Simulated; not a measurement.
## Sr2Si: a ladder of calculations

Cell of run 1: an entry of the Crystallography Open Database (COD), taken as it stands.

```cif
data_Sr2Si
_symmetry_space_group_name_H-M 'Pnma'
_symmetry_Int_Tables_number 62
_cell_length_a 8.1300
_cell_length_b 5.1600
_cell_length_c 9.5400
_cell_angle_alpha 90.000
_cell_angle_beta 90.000
_cell_angle_gamma 90.000
loop_
_atom_site_label
_atom_site_type_symbol
_atom_site_symmetry_multiplicity
_atom_site_Wyckoff_symbol
_atom_site_fract_x
_atom_site_fract_y
_atom_site_fract_z
Sr1 Sr 4 c 0.8470 0.2500 0.0770
Sr5 Sr 4 c 0.9810 0.2500 0.6750
Si Si 4 c 0.2460 0.2500 0.1030
```

One atom of each set is listed.

Relaxed positions (PBE, cell held):

Sr1 (0.8493, 0.2500, 0.0781)
Sr5 (0.9807, 0.2500, 0.6740)
Si (0.2465, 0.2500, 0.1016)

All runs are DFT with the program (plane waves and PAW, scalar-relativistic unless spin–orbit coupling is named, Γ-centred meshes, Fermi–Dirac smearing where given) in this cell.

Run 1: PBE, atoms as given; 420 eV, 4×6×3 k-points, smearing 0.02 eV.
Run 2: PBE, atoms relaxed; 420 eV, 4×6×3 k-points, smearing 0.02 eV.
Run 3: r2SCAN, at the relaxed atoms; 500 eV, 4×6×3 k-points, smearing 0.02 eV.

Question: What does each run give, and what moves the gradients most?

Answer: 

```json
{"run": "1", "Sr1 V_zz (η)": "3.05 (0.16)", "Sr5 V_zz (η)": "2.38 (0.48)", "Si V_zz (η)": "0.38 (0.36)"}
{"run": "2", "Sr1 V_zz (η)": "2.77 (0.19)", "Sr5 V_zz (η)": "2.28 (0.54)", "Si V_zz (η)": "0.31 (0.32)"}
{"run": "3", "Sr1 V_zz (η)": "2.92 (0.25)", "Sr5 V_zz (η)": "2.43 (0.46)", "Si V_zz (η)": "0.29 (0.31)"}
```

V_zz in 10²¹ V/m². Against run 1, the gradient tensors on these sites move by at most 0.29 in run 2 (Sr1), 0.19 in run 3 (Sr1). Taken one at a time, the positions of the atoms (as given or relaxed) move the tensors on these sites by up to 0.29 (largest principal value of the change, on Sr1), the functional (r2SCAN with its higher cutoff) by 0.18 (Sr1).

Without spin–orbit coupling (the program notes it for Sr) the gradients can shift by some per cent, and by up to a factor of two, as the program warns. In runs 1, 2, 3 the gap is small for the k-mesh or the smearing, and small gradients can still move by 0.1 × 10²¹ V/m² or more.

Time and hardware: 3 timed runs behind this (inputs of 12 atoms) needed 46 s to 1.8 min of wall time each, on one thread of Intel Xeon Platinum 8259CL (Skylake/Cascade Lake). Launch command: `dft run input.yaml --threads 1 --pin off --max-ram 2560MiB --backend cpu --events-out ev --progress --plain --runs-dir out`. The hosts were shared, and the program was a development build.
